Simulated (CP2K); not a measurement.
## NiO2 under changes of volume

One of the cells (10.443 Å³/atom); the others are scaled copies at fixed shape and fractional positions:

```
Ni O
1.0
     2.79878    0.00000    0.00000
    -1.39939    2.42382    0.00000
     0.00000    0.00000    4.61827
Ni O
1 2
Direct
  0.00000 0.00000 0.50000
  0.33333 0.66667 0.29396
  0.66667 0.33333 0.70604
```

The cell comes from a database or a generator and needn't be the stable form of this composition.

* Program: CP2K 2026.2
* Functional: PBEsol
* Potentials or basis: GTH_POTENTIALS Ni GTH-PBE-q18; POTENTIAL_UZH O GTH-PBE-q6; TZVP-MOLOPT-SR-GTH, TZVP-MOLOPT-PBE-GTH basis
* Density cutoff: 8163 eV
* k mesh: 11 × 11 × 6
* Occupations: fermi-dirac, width 0.05 eV
* Spin: collinear spin, ferromagnetic start
* Starting moments: [1.0, 0.0, 0.0] μB

```csv
volume (Å³/atom),energy over the lowest point (meV/atom),pressure (GPa),largest force (eV/Å)
9.816,14.90,10.7,0.673
10.025,4.32,5.6,0.345
10.234,0.00,1.1,0.043
10.443,1.27,-3.0,0.234
10.652,?,?,?
10.861,18.22,-9.8,0.724
11.070,32.89,-12.7,0.939
```

Task: What does the run at 10.652 Å³/atom give?

Result: Energy over the lowest point 7.52 meV/atom; pressure -6.6 GPa; largest force 0.489 eV/Å.

Worked out: A Birch-Murnaghan fit of order 3 (a polynomial in V^(-2/3)) to the other rows has its minimum at 10.29 Å³/atom with B0 = V·E''(V) = 204 GPa and B' = 4.6 at fixed shape and positions, which overstates the stiffness. It gives 7.52 meV/atom at 10.652 Å³/atom, against the run's 7.52, and -dE/dV = -6.6 GPa, against -6.6.

Energies are extrapolated to zero smearing.

Caveats: the potentials were made for another functional, which shifts forces and pressure; the basis of atomic orbitals isn't converged, which shifts pressures, moduli and gaps.

Time and hardware: 7 timed runs behind this (PBEsol single point; inputs of 3 atoms) needed 69 s to 9.8 min of wall time each (median 91 s), on one thread of Intel Xeon Platinum 8488C (Sapphire Rapids). Launch command: `OMP_NUM_THREADS=1 cp2k.psmp -i nio2_eos.inp -o nio2_eos.out`. The hosts were shared with other jobs, which can slow a run.
